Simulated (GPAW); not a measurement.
Write an ASE script for GPAW 26.7.0 that does the following.

| Item | Value |
| --- | --- |
| Task | equation of state |
| Functional | r2SCAN |
| Potentials or basis | GPAW PAW data sets (gpaw-data 1.2.1) |
| Cutoff | 600 eV |
| Basis | pw |
| k mesh | 10 × 10 × 10 |
| Occupations | fermi-dirac, width 0.05 eV |
| Spin | no spin polarisation |
| Maxiter | 150 |
| Eos scales | [0.94, 0.96, 0.98, 1.0, 1.02, 1.04, 1.06] |

Hf:

```
Hf
1.0
     0.00000    2.22000    2.22000
     2.22000    0.00000    2.22000
     2.22000    2.22000    0.00000
Hf
1
Cartesian
  0.0000 0.0000 0.0000
```

This isn't the form of Hf at room conditions, which is hcp.

The input as run:

run.py

```python
from ase import Atoms
from ase.eos import EquationOfState
from ase.io import Trajectory
from ase.units import GPa
from gpaw import GPAW, PW

atoms = Atoms(['Hf'],
              cell=[[0.0, 2.22, 2.22],
                    [2.22, 0.0, 2.22],
                    [2.22, 2.22, 0.0]],
              scaled_positions=[[0.0, 0.0, 0.0]],
              pbc=True)

traj = Trajectory('eos.traj', 'w')
volumes, energies = [], []
for x in [0.94, 0.96, 0.98, 1.0, 1.02, 1.04, 1.06]:
    a = atoms.copy()
    a.set_cell(atoms.cell * x**(1 / 3), scale_atoms=True)
    calc = GPAW(mode=PW(600),
                xc='MGGA_X_R2SCAN+MGGA_C_R2SCAN',
                kpts={'size': (10, 10, 10), 'gamma': True},
                occupations={'name': 'fermi-dirac', 'width': 0.05},
                nbands=14,
                convergence={'density': 1e-05, 'energy': 1e-05},
                maxiter=150,
                txt=f'eos-{x:.2f}.txt')
    a.calc = calc
    energies.append(a.get_potential_energy(force_consistent=True))
    volumes.append(a.get_volume())
    p = -a.get_stress()[:3].mean() / GPa
    calc.write(f'eos-{x:.2f}.gpw')
    traj.write(a)
    print(f'{x:.2f} {volumes[-1]:10.4f} A^3 {energies[-1]:14.6f} eV {p:9.3f} GPa', flush=True)

v0, e0, B = EquationOfState(volumes, energies, eos='birchmurnaghan').fit()
print(f'V0 = {v0:.4f} A^3, E0 = {e0:.6f} eV, B0 = {B / GPa:.2f} GPa')
```

Potentials or basis: GPAW PAW data sets (gpaw-data 1.2.1), pw.

Launch:

```console
$ OMP_NUM_THREADS=1 python run.py
```

Results of the run:

```
Equilibrium volume : 22.56 Å³/atom (rough: see the caveat)
Bulk modulus       : 97 GPa (rough)
```

Caveat: the PAW data sets were made with another functional, which shifts forces and pressure a little.

Run time: 2.9 min on 1 thread of Arm Neoverse V2, with other jobs on the host, peak memory 0.74 GiB.
